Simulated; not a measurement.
A series in volume scale on AlN

Results calculated with an electronic-structure code, not measured. Periodic Kohn-Sham DFT of a crystal at fixed atoms, scaled to volume_scale times the given cell; pressure positive in compression, energy less spherical unpolarised free atoms, largest_vzz the field gradient of largest size among the nuclei.

The cell before it is scaled or strained (space group Fm-3m, No. 225):
```
CELL_PARAMETERS angstrom
0.00000 1.97800 1.97800
1.97800 0.00000 1.97800
1.97800 1.97800 0.00000
ATOMIC_POSITIONS crystal
Al 0.00000 0.00000 0.00000
N 0.50000 0.50000 0.50000
```

Settings of every row: method all-electron LAPW; functional PBE; relativity scalar; k mesh 10x10x10; filling fermi-dirac; smearing width 0.02 eV; basis error target 1 meV/atom; nucleus gaussian.

Atom start moment: 0 on all atoms.

| row | volume scale | V (Å³/atom) | pressure (GPa) | energy less free atoms (eV/atom) |
| --- | --- | --- | --- | --- |
| 1 | 0.94 | 7.275 | 49.595 | -7.1136 |
| 2 | 0.95 | 7.352 | ? | ? |
| 3 | 0.96 | 7.429 | 40.803 | -7.1572 |
| 4 | 0.98 | 7.584 | 32.801 | -7.1927 |
| 5 | 0.99 | 7.662 | 29.072 | -7.2077 |
| 6 | 1 | 7.739 | 25.513 | -7.2208 |
| 7 | 1.01 | 7.816 | 22.116 | -7.2323 |
| 8 | 1.02 | 7.894 | 18.872 | -7.2422 |
| 9 | 1.04 | 8.048 | 12.819 | -7.2575 |
| 10 | 1.05 | 8.126 | 9.995 | -7.263 |
| 11 | 1.06 | 8.203 | 7.299 | -7.2672 |

Question: what pressure and energy less free atoms should row 2 give?

Worked fit of pressure. Take u = (V_r/V)^(2/3) − 1 with V_r = 7.7775 Å³ an atom, which is twice the finite (Eulerian) strain; such expansions in the strain, on which the Birch-Murnaghan equation of state is built, carry the rest volume and the bulk modulus. The shown rows have u = 0.04553, 0.03103, 0.01694, 0.01002, 0.00331, -0.00329, -0.00986, -0.02253, -0.0288, -0.03489. Least squares give pressure = 23.7952 + 513.079 × u + 1165.49 × u² GPa; a straight line predicts inner rows, each left out in turn, worse (root mean square 0.61 against 0.024 GPa). The rows lie off it by 0.023, -0.035, -0.020, 0.019, 0.007, -0.004, 0.022, -0.008, 0.010, -0.014 (root mean square 0.019 GPa). The withheld row has u = 0.03822, so the fit gives 23.7952 + 513.079 × (0.03822) + 1165.49 × (0.03822)² = 45.108 GPa.

The calculation gave 45.095 GPa. The fit lies 0.013 GPa (0.031 % of the column's range) above it; its largest miss of a shown row is 0.035 GPa.

Worked fit of energy less free atoms. Take u = (V_r/V)^(2/3) − 1 with V_r = 7.7775 Å³ an atom, which is twice the finite (Eulerian) strain; such expansions in the strain, on which the Birch-Murnaghan equation of state is built, carry the rest volume and the bulk modulus. The shown rows have u = 0.04553, 0.03103, 0.01694, 0.01002, 0.00331, -0.00329, -0.00986, -0.02253, -0.0288, -0.03489. Least squares give energy less free atoms = −7.22676 + 1.7336 × u + 16.483 × u² eV/atom; a straight line predicts inner rows, each left out in turn, worse (root mean square 0.0086 against 6.6e-05 eV/atom). The rows lie off it by 0.0001, -0.0001, 0.0000, 0.0000, 0.0000, 0.0000, 0.0001, 0.0000, 0.0000, 0.0000. The withheld row has u = 0.03822, so the fit gives −7.22676 + 1.7336 × (0.03822) + 16.483 × (0.03822)² = -7.1364 eV/atom.

The calculation gave -7.1365 eV/atom. The fit lies 0.0001 eV/atom (0.065 % of the column's range) above it, one unit of the last digit.

Run times: 11 timed runs behind this (inputs of 2 atoms) needed 2.9 to 7.7 s of wall time each (median 3.1 s), on one thread of Intel Xeon 6975P-C (Granite Rapids), where recorded. Some hosts were shared with other jobs. The program was a development build.
